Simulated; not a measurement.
Computed with an electronic-structure code, not measured. Plane-wave DFT: an element X is put into a periodic supercell of the crystal below and the atoms relax. X is one of the candidates, and is told by the neutral defect's formation energy over the elements (uncorrected), its moments where the run had spin, and its relaxed neighbours, eight at most.

```
cell
1.0
    -2.3453    3.7854    3.8142
     2.3453   -3.7854    3.8142
     2.3453    3.7854   -3.8142
La Zn
2 4
Direct
  0.7887 0.5387 0.2500
  0.2113 0.4613 0.7500
  0.2242 0.1646 0.0596
  0.6050 0.1646 0.4404
  0.7758 0.8354 0.9404
  0.3950 0.8354 0.5596
```

- host atoms in supercell: 24
- functional: PBE
- wave cutoff: 420 eV
- k mesh: 3, 3, 3
- k shift: 0, 0, 0 mesh steps
- gaussian smearing: 0.05 eV
- start displacement: 0.05 angstrom
- electrons started on: no chosen atoms
- candidate elements: Li, Na, Cl, Fe, Sr, Ba
- found formation energy: 1.056 eV
- found largest move from host sites: 1.591 angstrom

```json
{"supercell vector": "A", "supercell times a (host cell vectors)": "-1", "supercell times b (host cell vectors)": "1", "supercell times c (host cell vectors)": "0"}
{"supercell vector": "B", "supercell times a (host cell vectors)": "1", "supercell times b (host cell vectors)": "1", "supercell times c (host cell vectors)": "2"}
{"supercell vector": "C", "supercell times a (host cell vectors)": "1", "supercell times b (host cell vectors)": "0", "supercell times c (host cell vectors)": "-1"}
```

```tsv
change element	change kind	change place a (host cell vectors)	change place b (host cell vectors)	change place c (host cell vectors)
X	interstitial	0.0833	1	-0.4167
```

| found neighbour element | found neighbour distance (angstrom) |
| --- | --- |
| Zn | 2.47 |
| Zn | 2.471 |
| Zn | 2.615 |
| Zn | 2.616 |
| La | 2.766 |
| La | 2.772 |
| La | 2.811 |

Q: Which element is X?

A: Li.

Caveats: one random start near the defect, so other minima are possible; the supercell is small.

Wall time of the runs: PBE single point (24 atoms), 6.5 s; PBE cell relaxation (6 atoms), 20 s; PBE relaxation (25 atoms), 4.1 min. They ran on 8 threads of Intel Xeon 6975P-C (Granite Rapids). Launch command: `dft run input.yaml --threads 8 --pin off --max-ram 14336MiB --backend cpu --events-out ev --progress --plain --runs-dir out`. This isn't a like-for-like benchmark. The machines were shared, so the times are rough. The program was a development build.
